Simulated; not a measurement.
## CuS under changes of volume

One of the cells (30.240 Å³/atom); the others are scaled copies at fixed shape and fractional positions:

```xyz
2
Lattice="3.6230 0.0000 0.0000 -1.8115 3.1376 0.0000 0.0000 0.0000 5.3204" Properties=species:S:1:pos:R:3 pbc="T T T"
Cu    0.0000    2.0917    5.2364
S     1.8115    1.0459    4.7439
```

Measurements of this composition are mostly on another form, of space group No. 194.

```yaml
Program: an electronic-structure code
Functional: PBE
Potentials_or_basis: built-in PAW
Cutoff: "420 eV (not typed: the program's choice for these potentials)"
k_mesh: 9 × 9 × 5
Occupations: fermi-dirac, width 0.05 eV
Spin: no spin polarisation
```

```tsv
volume (Å³/atom)	energy over the lowest point (meV/atom)	pressure (GPa)	largest force (eV/Å)
28.425	?	?	?
29.030	24.58	3.8	0.244
29.635	12.72	2.6	0.133
30.240	4.94	1.6	0.031
30.845	0.82	0.7	0.065
31.449	0.00	-0.2	0.152
32.054	2.15	-0.9	0.234
```

Q: What does the run at 28.425 Å³/atom give?

A: Energy over the lowest point 40.98 meV/atom; pressure 5.0 GPa; largest force 0.365 eV/Å.

Worked out: A Birch-Murnaghan fit of order 3 (a polynomial in V^(-2/3)) to the other rows has its minimum at 31.30 Å³/atom with B0 = V·E''(V) = 42 GPa and B' = 4.4 at fixed shape and positions, which overstates the stiffness. It gives 40.97 meV/atom at 28.425 Å³/atom, against the run's 40.98, and -dE/dV = 5.0 GPa, against 5.0.

Energies are extrapolated to zero smearing.

Caveats: this functional lacks dispersion, which binds the layers, so the pressure and a relaxed spacing across them are unreliable; the run has no spin polarisation.

Run times: 7 timed runs behind this (PBE single point; inputs of 2 atoms) took 1.2 to 1.9 s of wall time each (median 1.3 s), on 2 threads of Intel Xeon 6975P-C (Granite Rapids). Launch command: `dft run input.yaml --threads 2 --pin off --max-ram 5120MiB --backend cpu --events-out ev --progress --plain --runs-dir out`. The hosts were shared, so the times are rough. The program was a development build.
